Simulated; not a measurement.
The following input was run with an electronic-structure code.

```yaml
crystal:
  lattice:
    - [0.0, 2.318754463, 2.318754463]
    - [2.318754463, 0.0, 2.318754463]
    - [2.318754463, 2.318754463, 0.0]
  atoms:
    - { symbol: B, position: [0.0, 0.0, 0.0] }
    - { symbol: P, position: [0.25, 0.25, 0.25] }
basis:
  ecutwfc: 420
kpoints:
  mp_grid: { grid: [10, 10, 10] }
hamiltonian:
  xc: pbe
scf:
  occupations: { method: gaussian, width: 0.02 }
output:
  forces: true
  stress: true
  eigenvalues: true
```

Run as
```bash
dft run input.yaml --threads 1 --pin off --max-ram 2560MiB --backend cpu --events-out ev --progress --plain --runs-dir out
```

All numbers below come from DFT PBE, scalar-relativistic, plane waves, PAW.

From the run's log, abridged (final results; tables in files aren't shown):

```
SCF 1 converged in 7 iterations: F = -912.408155 eV  dr2 = 5.13e-9
SCF converged after 7 iterations
Free energy (F): -912.408155 eV
Harris-Foulkes:  -912.408155 eV  (|F-HF|=3.79e-9)
Internal energy: -912.408155 eV  (E = F + TS)
E sigma→0 (E₀):  -912.408155 eV
Fermi energy:    9.060384 eV
--- Per-component energies (eV) ---
  E_band       = 17.231244
  E_kinetic    = 118.557096
  E_local      = -72.548447  (includes V_loc(G=0)·N_el)
  E_nonlocal   = 44.647650
  E_hartree    = 17.892080
  E_xc         = -93.787138
  E_vxc        = -99.135228  (∫ρ·V_xc dr)
  E_paw        = -647.803786  (= ΣΔE_a)
  E_vpaw       = -10.074064  (= ΣTr[D̂ρ^β])
  E_aug_tail   =  0.000000  (compensation charges beyond the density's cutoff)
  E_ewald      = -279.365610
  E_smearing   =  0.000000  (= −TS)
--- Forces (eV/Å), atoms counted from 1 ---
  atom   1  B      0.00000000     0.00000000     0.00000000
  atom   2  P      0.00000000     0.00000000     0.00000000
--- Stress (GPa, compression-positive) ---
       -8.428154       0.000000       0.000000
        0.000000      -8.428154       0.000000
        0.000000       0.000000      -8.428154
  P = ⅓ Tr σ = -8.4282 GPa (-84.282 kbar)
--- Band table (eV; the first three rows and the last of 47) ---
  k-point 0: bands = ["-6.4918", "8.3958", "8.3958", "8.3958", "11.7115", "11.7115", "11.7115", "14.7986"]
  k-point 1: bands = ["-6.3213", "7.1400", "8.1191", "8.1191", "12.0761", "12.0944", "12.0944", "15.3879"]
  k-point 2: bands = ["-5.8173", "4.8944", "7.5888", "7.5888", "12.1532", "12.7852", "12.7852", "16.7348"]
  k-point 46: bands = ["-1.7747", "0.5495", "3.2225", "3.3963", "12.9898", "13.6460", "16.2592", "16.6857"]
```

The run converged.

Time: 1.5 s on 1 thread of Intel(R) Xeon(R) Platinum 8259CL CPU @ 2.50GHz (Skylake/Cascade Lake), with other jobs on the host, peak memory 0.34 GiB.